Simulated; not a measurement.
## FeO2: the effect of functional

Crystal: FeO2.

```xyz
3
Lattice="1.5252 0.8806 5.0177 -1.5252 0.8806 5.0177 0.0000 -1.7611 5.0177" Properties=species:S:1:pos:R:3 pbc="T T T"
Fe    0.0000    0.0000    7.5265
O     0.0000    0.0000    3.4936
O     0.0000    0.0000   11.5594
```

The cell comes from a database or a generator and needn't be the stable form of this composition.

The cell isn't the ideal one: volume scaled by 1.06.

Alike in all runs:

- Program: an electronic-structure code
- Task: single point
- Potentials or basis: built-in PAW
- Cutoff: 420 eV (not typed: the program's choice for these potentials)
- k mesh: 10 × 10 × 10
- Occupations: fermi-dirac, width 0.05 eV
- Spin: collinear spin, ferromagnetic start
- Starting moments: [3.0, 0.0, 0.0] μB

| functional | pressure (GPa) | largest force (eV/Å) |
| --- | --- | --- |
| LDA | -33.0 | 2.43 |
| PBE | -23.2 | 1.61 |
| PBEsol | ? | ? |

Q: What does the run with functional PBEsol give?

A: Pressure -28.5 GPa; largest force 2.06 eV/Å.

Caveats: a cell with one magnetic atom can't hold antiferromagnetic order, which such compounds often take; forces of over 1 eV/Å show positions far from the minimum, so gaps and moduli don't describe the material at rest; the PAW data sets come from PBE, with cores solved anew for the run's functional, which leaves a small shift of forces and pressure (some runs).

Wall times with 3 atoms in the input: PBEsol single point, 11 s; LDA single point, 12 s; PBE single point, 58 s. They ran on one thread of Intel Xeon at 2.3 GHz. Launch command: `dft run input.yaml --threads 1 --pin off --max-ram 3584MiB --backend cpu --events-out ev --progress --plain --runs-dir out`. This isn't a like-for-like benchmark. The hosts were shared with other jobs. The program was a development build.
